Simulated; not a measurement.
## Trial inputs on BeB₂

All trials start from this input:

```yaml
crystal:
  lattice:
    - [2.9296904481, 0.0, 0.0]
    - [-1.464845224, 2.5371863533, 0.0]
    - [0.0, 0.0, 2.877335]
  atoms:
    - { symbol: Be, position: [0.0, 0.0, 0.0] }
    - { symbol: B, position: [0.33333333, 0.66666667, 0.5] }
    - { symbol: B, position: [0.66666667, 0.33333333, 0.5] }
basis:
  ecutwfc: 420
kpoints:
  mp_grid: { grid: [6, 6, 6] }
hamiltonian:
  xc: pbe
scf:
  occupations: { method: gaussian, width: 0.1 }
output:
  forces: true
  stress: true
  eigenvalues: true
```

Command:

```bash
dft run input.yaml --threads 1 --pin off --max-ram 1331MiB --backend cpu --events-out ev --progress --plain --runs-dir out
```

The run converges in 6 SCF iterations on 28 irreducible k-points: pressure -0.09 GPa, no gap.

Settings here are deliberately varied, not converged. Each trial's input is given as a difference from the reference's; energies are extrapolated to zero smearing where there is one, and pressure is positive in compression. Charged cells sit in a uniform background, and their pressures hang on that convention.

Trial 1:

```diff
 scf:
-  occupations: { method: gaussian, width: 0.1 }
+  occupations: { method: methfessel_paxton, width: "0.02 Ry" }
```

The run converges in 6 SCF iterations on 28 irreducible k-points: energy 1.16 meV per atom below the reference, pressure -0.10 GPa, no gap.

Trial 2:

```diff
+total_charge: -0.5
-basis:
-  ecutwfc: 420
+basis: {}
 scf:
-  occupations: { method: gaussian, width: 0.1 }
+  occupations: { method: fermi_dirac, width: "0.01 Ry" }
+  algorithm: density_mixing
+  max_iter: 50
```

The run converges in 6 SCF iterations on 28 irreducible k-points: pressure -28.30 GPa (with the neutralising background of the charged cell), no gap.

Trial 3:

```diff
 basis:
+  ecutrho_ratio: 3
+  precision: f64
```

The run converges in 6 SCF iterations on 28 irreducible k-points: the reference's energy to 0.01 meV per atom, pressure -0.09 GPa, no gap. It warns that the density cutoff lies under the recommended one.

Trial 4:

```diff
 basis:
-  ecutwfc: 420
+  ecutwfc: "23 Ha"
 hamiltonian:
-  xc: pbe
+  xc: lda
+magnetization:
+  spin_polarized: true
```

The run converges in 9 SCF iterations on 28 irreducible k-points: pressure -7.23 GPa, no gap, cell moment 0.00 μB. It warns that no starting moments were given; that the state wasn't tested for a lower one.

Trial 5:

```diff
 basis:
-  ecutwfc: 420
+  ecutwfc: 530
```

The run converges in 6 SCF iterations on 28 irreducible k-points: energy 1.19 meV per atom below the reference, pressure -0.09 GPa, no gap.

Trial 6:

```diff
 basis:
-  ecutwfc: 420
+  ecutwfc: 51.0
 scf:
-  occupations: { method: gaussian, width: 0.1 }
+  occupations: { method: tetrahedron }
+  max_iter: 94
```

The run converges in 7 SCF iterations on 28 irreducible k-points: energy 5.29 eV per atom above the reference, pressure 53.32 GPa (unreliable at so low a cutoff), no gap. It warns that the printed bands weren't solved further after the SCF; that the cutoff lies under the recommended one, 420 eV for these potentials; that forces and stress under tetrahedra may miss the energy's slope.

Wall times with 3 atoms in the input: PBE single point (6 runs), 2 to 3.3 s each; LDA single point, 4.1 s. They ran on one thread (processor not recorded). This isn't a like-for-like benchmark. The program was a development build.
